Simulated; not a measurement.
Na₃YCl₆: do energies and stresses tell the same story?

Computed with an electronic-structure code, DFT PBE, scalar-relativistic, plane waves, PAW.

Cutoff 420 eV; k points 6×6×6 on the computed 10-atom cell (Γ-centred); Gaussian smearing, width 0.02 eV; no spin polarisation.

Relaxed cell: R-3, a = 7.123 Å, b = 7.123 Å, c = 18.864 Å, α = 90.00°, β = 90.00°, γ = 120.00°, 10 atoms in the primitive cell. Whether it is the stable form of this composition wasn't checked.

Energies at zero smearing and pressures from the stress tensor, at volumes with shape and atoms relaxed:
| V (Å³/atom) | E − E(first) (meV/atom) | P (GPa) |
| --- | --- | --- |
| 24.311 | 0.00 | 3.37 |
| 25.140 | -14.63 | 2.33 |
| 25.968 | -24.21 | 1.45 |
| 26.797 | -29.54 | 0.67 |
| 27.626 | -31.19 | 0.00 |
| 28.455 | -29.74 | -0.56 |
| 29.283 | -25.77 | -1.00 |
| 30.389 | -17.31 | -1.45 |

**Question.** Check P = −dE/dV between neighbouring volumes, and get the bulk modulus from the pressures alone.

**Answer.** With 1 eV/Å³ = 160.2 GPa:
```json
{"middle V (Å³/atom)": "24.725", "−ΔE/ΔV (GPa)": "2.828", "mean P (GPa)": "2.850"}
{"middle V (Å³/atom)": "25.554", "−ΔE/ΔV (GPa)": "1.853", "mean P (GPa)": "1.889"}
{"middle V (Å³/atom)": "26.383", "−ΔE/ΔV (GPa)": "1.030", "mean P (GPa)": "1.058"}
{"middle V (Å³/atom)": "27.212", "−ΔE/ΔV (GPa)": "0.319", "mean P (GPa)": "0.333"}
{"middle V (Å³/atom)": "28.040", "−ΔE/ΔV (GPa)": "-0.281", "mean P (GPa)": "-0.280"}
{"middle V (Å³/atom)": "28.869", "−ΔE/ΔV (GPa)": "-0.767", "mean P (GPa)": "-0.779"}
{"middle V (Å³/atom)": "29.836", "−ΔE/ΔV (GPa)": "-1.227", "mean P (GPa)": "-1.225"}
```

The two differ by 0.04 GPa at most. The mean of two end pressures misses the average over a step by about ΔV² P″/12, up to 0.02 GPa here; with that taken off 0.03 GPa remains, from the finite cutoff, the mesh or the relaxation's tolerance. Around V = 27.626 Å³/atom, the two neighbours give B = −V ΔP/ΔV = 27.626 × 1.23 / 1.658 = 20.4 GPa, against B0 = 19.5 GPa from the Birch–Murnaghan fit of the energies.

Wall-clock times with 10 atoms in the input, where recorded: PBE fixed-volume relaxation (7 runs), 49 to 87 s each; PBE cell relaxation, 82 s; PBE single point, 1.9 min. They ran on 2 threads of Arm Neoverse V2. Launch command: `dft run input.yaml --threads 2 --pin off --max-ram 5120MiB --backend cpu --events-out ev --progress --plain --runs-dir out`. This isn't a like-for-like benchmark. The hosts were shared, and the program was a development build.
